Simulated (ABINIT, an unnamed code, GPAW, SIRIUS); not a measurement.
## One calculation of MoPt, 4 ways

```
Pt Mo
1.0
     2.82147    0.00000    0.00000
    -1.41074    2.44347    0.00000
     0.00000    0.00000    4.52709
Pt Mo
1 1
Direct
  0.33333 0.66667 0.50000
  0.66667 0.33333 0.00000
```

The cell comes from a database or a generator and needn't be the stable form of this composition.

Alike in all runs: task single point; functional PBEsol; k mesh 11 × 11 × 6; occupations fermi-dirac, width 0.05 eV; no spin polarisation; no spin-orbit coupling. Pressure is positive in compression and, in plane waves, holds the error of the finite cutoff.

```tsv
program and potentials	plane-wave cutoff (eV)	notes	pressure (GPa)
unnamed code, all-electron LAPW, scalar-relativistic	-	-	-10.88
GPAW, PAW data sets generated for this functional	600	15 valence electrons an atom on average	-11.20
SIRIUS, PseudoDojo 0.4.1 PBEsol standard (scalar relativistic)	1152	16 valence electrons an atom on average	?
ABINIT, PseudoDojo NC SR PBEsol v0.4.1 standard	1143	16 valence electrons an atom on average	-10.96
```

**Question.** Estimate from the other rows what the run with SIRIUS, PseudoDojo 0.4.1 PBEsol standard (scalar relativistic) gave.

**Answer.** Pressure -10.95 GPa. The other rows, which needn't bracket it: pressure -11.20 to -10.88.

Wall-clock with 2 atoms in the input: PBEsol single point in the unnamed code, 48 s, on one thread of Arm Neoverse V2 or Intel Xeon 6975P-C (Granite Rapids). Time covers all that its run computed. The hosts were shared, and the unnamed code was a development build.
